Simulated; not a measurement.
Crystal: NaTiO2.

```xyz
4
Lattice="1.5066 0.8698 5.3990 -1.5066 0.8698 5.3990 0.0000 -1.7397 5.3990" Properties=species:S:1:pos:R:3 pbc="T T T"
Ti    0.0000    0.0000    8.0986
Na    0.0000    0.0000    0.0000
O     0.0000    0.0000    3.8257
O     0.0000    0.0000   12.3714
```

The cell comes from a database or a generator and needn't be the stable form of this composition.

Base run:

```yaml
Program: an electronic-structure code
Functional: PBEsol
Potentials_or_basis: all-electron LAPW, scalar-relativistic
Cutoff: 339 eV (chosen from the basis error)
Basis_error_allowed: 0.002 eV/atom
k_mesh: 10 × 10 × 10
Occupations: fermi-dirac, width 0.05 eV
Spin: no spin polarisation
Hubbard_terms: Ti d U = 4 eV
```

Its results: band gap on the k mesh none (metal or under the smearing width); pressure -1.1 GPa; largest force 0.057 eV/Å.

Question: The run is repeated on the same cell with these changes: hubbard terms from Ti d U = 4 eV to Ti d U = 8 eV. What comes out?

Answer: Band gap on the k mesh none (metal or under the smearing width); pressure 3.4 GPa; largest force 0.118 eV/Å.

Caveats: U is the effective U less J, on atomic orbitals that reach past the spheres; an odd number of electrons without spin polarisation forces a metal; a magnetic or distorted state may lie lower; U without spin polarisation on a metal has little footing; the density of states is complete only up to the lowest level of the last band computed.

Run times: of two timed runs behind this (inputs of 4 atoms), the shorter took 36 s of wall time and the longer 37 s, on 2 threads of Arm Neoverse V2. Launch command: `dft run input.yaml --threads 2 --pin off --max-ram 8192MiB --backend cpu --events-out ev --progress --plain --runs-dir out`. The hosts were shared, so the times are rough. The program was a development build.
